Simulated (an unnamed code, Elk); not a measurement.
Files that Elk wrote for MgSe, in atomic units. All numbers below come from DFT, PBE, all-electron APW+lo, Dirac cores, scalar-relativistic bands in Elk 11.2.3 with local patches.

```xyz
4
Lattice="4.2215 0.0000 0.0000 -2.1107 3.6559 0.0000 0.0000 0.0000 6.8167" Properties=species:S:1:pos:R:3 pbc="T T T"
Mg    2.1107    1.2186    3.3969
Mg    0.0000    2.4373    6.8052
Se    2.1107    1.2186    5.9761
Se    0.0000    2.4373    2.5678
```

The cell is the one relaxed in the Materials Project (mp-1018040), not relaxed further here; entries there can be hypothetical.

Numerical set-up: a Γ-centred 8×8×4 k mesh, Fermi–Dirac smearing of 0.0272 eV, R·Kmax = 8 on the mean sphere radius, lmax = 10, no spin polarisation; local orbitals for empty d or f shells were added to the species files; the unnamed code's LAPW agrees with Elk's plain run of this crystal within 0.15 eV in the gap (where the two part, Elk's levels and gaps are left out).

EFG.OUT

```
(electric field gradient tensor is in Cartesian coordinates)
Species :    1 (Mg), atom :    1
 EFG tensor :
  0.4529233199E-02 -0.4447152744E-12  0.1363096210E-12
 -0.4447152744E-12  0.4529233198E-02 -0.9367143386E-13
  0.1363096210E-12 -0.9367143386E-13 -0.9058466397E-02
 trace :   0.1387778781E-16
 eigenvalues :
 -0.9058466397E-02  0.4529233198E-02  0.4529233199E-02
Species :    1 (Mg), atom :    2
 EFG tensor :
  0.4529233198E-02 -0.1789035956E-13  0.1494353636E-12
 -0.1789035956E-13  0.4529233198E-02 -0.9511898980E-13
  0.1494353636E-12 -0.9511898980E-13 -0.9058466397E-02
 trace :   0.1387778781E-15
 eigenvalues :
 -0.9058466397E-02  0.4529233198E-02  0.4529233198E-02
Species :    2 (Se), atom :    1
 EFG tensor :
 -0.4624558873E-02 -0.1390167177E-12 -0.6349466927E-13
 -0.1390167177E-12 -0.4624558876E-02  0.1764540063E-13
 -0.6349466927E-13  0.1764540063E-13  0.9249117749E-02
 trace :   0.3816391647E-16
 eigenvalues :
 -0.4624558876E-02 -0.4624558873E-02  0.9249117749E-02
Species :    2 (Se), atom :    2
 EFG tensor :
 -0.4624558875E-02  0.1119730804E-11  0.1645917162E-13
  0.1119730804E-11 -0.4624558874E-02 -0.2393705286E-14
  0.1645917162E-13 -0.2393705286E-14  0.9249117749E-02
 trace :  -0.4163336342E-16
 eigenvalues :
 -0.4624558876E-02 -0.4624558873E-02  0.9249117749E-02
```

LINENGY.OUT

```
Species : 1 (Mg), atom : 1
 APW functions :
  l = 0, energy derivative = 0 :   0.1500000000    
  l = 1, energy derivative = 0 :   0.1500000000    
  l = 2, energy derivative = 0 :   0.1500000000    
  l = 3, energy derivative = 0 :   0.1500000000    
  l = 4, energy derivative = 0 :   0.1500000000    
  l = 5, energy derivative = 0 :   0.1500000000    
  l = 6, energy derivative = 0 :   0.1500000000    
  l = 7, energy derivative = 0 :   0.1500000000    
  l = 8, energy derivative = 0 :   0.1500000000    
  l = 9, energy derivative = 0 :   0.1500000000    
  l = 10, energy derivative = 0 :   0.1500000000    
 local-orbital functions :
  l.o. = 1, l = 0, energy derivative = 0 :   0.1500000000    
  l.o. = 1, l = 0, energy derivative = 1 :   0.1500000000    
  l.o. = 2, l = 1, energy derivative = 0 :   0.1500000000    
  l.o. = 2, l = 1, energy derivative = 1 :   0.1500000000    
  l.o. = 3, l = 0, energy derivative = 0 :   0.1500000000    
  l.o. = 3, l = 0, energy derivative = 0 :   -2.670319988    
  l.o. = 4, l = 1, energy derivative = 0 :   0.1500000000    
  l.o. = 4, l = 1, energy derivative = 0 :   -1.448079498    
  l.o. = 5, l = 2, energy derivative = 0 :   0.3000000000    
  l.o. = 5, l = 2, energy derivative = 1 :   0.3000000000    
  l.o. = 6, l = 1, energy derivative = 0 :   0.1500000000    
  l.o. = 6, l = 1, energy derivative = 1 :   0.1500000000    
  l.o. = 6, l = 1, energy derivative = 2 :   0.1500000000    
  l.o. = 7, l = 2, energy derivative = 0 :   0.3000000000    
  l.o. = 7, l = 2, energy derivative = 1 :   0.3000000000    
  l.o. = 7, l = 2, energy derivative = 2 :   0.3000000000    
Species : 1 (Mg), atom : 2
 APW functions :
  l = 0, energy derivative = 0 :   0.1500000000    
  l = 1, energy derivative = 0 :   0.1500000000    
  l = 2, energy derivative = 0 :   0.1500000000    
  l = 3, energy derivative = 0 :   0.1500000000    
  l = 4, energy derivative = 0 :   0.1500000000    
  l = 5, energy derivative = 0 :   0.1500000000    
  l = 6, energy derivative = 0 :   0.1500000000    
  l = 7, energy derivative = 0 :   0.1500000000    
  l = 8, energy derivative = 0 :   0.1500000000    
  l = 9, energy derivative = 0 :   0.1500000000    
  l = 10, energy derivative = 0 :   0.1500000000    
 local-orbital functions :
  l.o. = 1, l = 0, energy derivative = 0 :   0.1500000000    
  l.o. = 1, l = 0, energy derivative = 1 :   0.1500000000    
  l.o. = 2, l = 1, energy derivative = 0 :   0.1500000000    
  l.o. = 2, l = 1, energy derivative = 1 :   0.1500000000    
  l.o. = 3, l = 0, energy derivative = 0 :   0.1500000000    
  l.o. = 3, l = 0, energy derivative = 0 :   -2.670319988    
  l.o. = 4, l = 1, energy derivative = 0 :   0.1500000000    
  l.o. = 4, l = 1, energy derivative = 0 :   -1.448079498    
  l.o. = 5, l = 2, energy derivative = 0 :   0.3000000000    
  l.o. = 5, l = 2, energy derivative = 1 :   0.3000000000    
  l.o. = 6, l = 1, energy derivative = 0 :   0.1500000000    
  l.o. = 6, l = 1, energy derivative = 1 :   0.1500000000    
  l.o. = 6, l = 1, energy derivative = 2 :   0.1500000000    
  l.o. = 7, l = 2, energy derivative = 0 :   0.3000000000    
  l.o. = 7, l = 2, energy derivative = 1 :   0.3000000000    
  l.o. = 7, l = 2, energy derivative = 2 :   0.3000000000    
Species : 2 (Se), atom : 1
 APW functions :
  l = 0, energy derivative = 0 :   0.1500000000    
  l = 1, energy derivative = 0 :   0.1500000000    
  l = 2, energy derivative = 0 :   0.1500000000    
  l = 3, energy derivative = 0 :   0.1500000000    
  l = 4, energy derivative = 0 :   0.1500000000    
  l = 5, energy derivative = 0 :   0.1500000000    
  l = 6, energy derivative = 0 :   0.1500000000    
  l = 7, energy derivative = 0 :   0.1500000000    
  l = 8, energy derivative = 0 :   0.1500000000    
  l = 9, energy derivative = 0 :   0.1500000000    
  l = 10, energy derivative = 0 :   0.1500000000    
 local-orbital functions :
  l.o. = 1, l = 0, energy derivative = 0 :   0.1500000000    
  l.o. = 1, l = 0, energy derivative = 1 :   0.1500000000    
  l.o. = 2, l = 1, energy derivative = 0 :   0.1500000000    
  l.o. = 2, l = 1, energy derivative = 1 :   0.1500000000    
  l.o. = 3, l = 2, energy derivative = 0 :   0.1500000000    
  l.o. = 3, l = 2, energy derivative = 1 :   0.1500000000    
  l.o. = 4, l = 2, energy derivative = 0 :   0.1500000000    
  l.o. = 4, l = 2, energy derivative = 0 :   -1.610087446    
  l.o. = 5, l = 0, energy derivative = 0 :   0.1500000000    
  l.o. = 5, l = 0, energy derivative = 0 :  -0.1634103326    
  l.o. = 6, l = 2, energy derivative = 0 :   0.1500000000    
  l.o. = 6, l = 2, energy derivative = 1 :   0.1500000000    
  l.o. = 6, l = 2, energy derivative = 2 :   0.1500000000    
Species : 2 (Se), atom : 2
 APW functions :
  l = 0, energy derivative = 0 :   0.1500000000    
  l = 1, energy derivative = 0 :   0.1500000000    
  l = 2, energy derivative = 0 :   0.1500000000    
  l = 3, energy derivative = 0 :   0.1500000000    
  l = 4, energy derivative = 0 :   0.1500000000    
  l = 5, energy derivative = 0 :   0.1500000000    
  l = 6, energy derivative = 0 :   0.1500000000    
  l = 7, energy derivative = 0 :   0.1500000000    
  l = 8, energy derivative = 0 :   0.1500000000    
  l = 9, energy derivative = 0 :   0.1500000000    
  l = 10, energy derivative = 0 :   0.1500000000    
 local-orbital functions :
  l.o. = 1, l = 0, energy derivative = 0 :   0.1500000000    
  l.o. = 1, l = 0, energy derivative = 1 :   0.1500000000    
  l.o. = 2, l = 1, energy derivative = 0 :   0.1500000000    
  l.o. = 2, l = 1, energy derivative = 1 :   0.1500000000    
  l.o. = 3, l = 2, energy derivative = 0 :   0.1500000000    
  l.o. = 3, l = 2, energy derivative = 1 :   0.1500000000    
  l.o. = 4, l = 2, energy derivative = 0 :   0.1500000000    
  l.o. = 4, l = 2, energy derivative = 0 :   -1.610087446    
  l.o. = 5, l = 0, energy derivative = 0 :   0.1500000000    
  l.o. = 5, l = 0, energy derivative = 0 :  -0.1634103326    
  l.o. = 6, l = 2, energy derivative = 0 :   0.1500000000    
  l.o. = 6, l = 2, energy derivative = 1 :   0.1500000000    
  l.o. = 6, l = 2, energy derivative = 2 :   0.1500000000
```

EVALCORE.OUT

```
Species :    1 (Mg), atom :    1
 n =  1, l =  0, k =  1 :   -46.02323928    
Species :    1 (Mg), atom :    2
 n =  1, l =  0, k =  1 :   -46.02323928    
Species :    2 (Se), atom :    1
 n =  1, l =  0, k =  1 :   -459.0613357    
 n =  2, l =  0, k =  1 :   -58.69500886    
 n =  2, l =  1, k =  1 :   -52.61864254    
 n =  2, l =  1, k =  2 :   -51.08397060    
 n =  3, l =  0, k =  1 :   -7.501493220    
 n =  3, l =  1, k =  1 :   -5.423828953    
 n =  3, l =  1, k =  2 :   -5.208044404    
Species :    2 (Se), atom :    2
 n =  1, l =  0, k =  1 :   -459.0613357    
 n =  2, l =  0, k =  1 :   -58.69500886    
 n =  2, l =  1, k =  1 :   -52.61864254    
 n =  2, l =  1, k =  2 :   -51.08397060    
 n =  3, l =  0, k =  1 :   -7.501493220    
 n =  3, l =  1, k =  1 :   -5.423828953    
 n =  3, l =  1, k =  2 :   -5.208044404
```

(1) Convert the first atom's largest eigenvalue in EFG.OUT to Vzz in SI units.

(2) The reference level, the valence-band top, lies at 0.06504 Ha. How far below it, in eV, is the 1s level of the first atom?

## Answers

(1) Elk prints second derivatives of an electron's potential energy, so Vzz = −(-0.0091) × 9.7174×10²¹ V/m² = 0.09×10²¹ V/m².

(2) 1254.1 eV.

Wall-clock times with 4 atoms in the input: unnamed code, 73 s on one thread of Arm Neoverse V1. The hosts were shared with other jobs. The unnamed code was a development build.
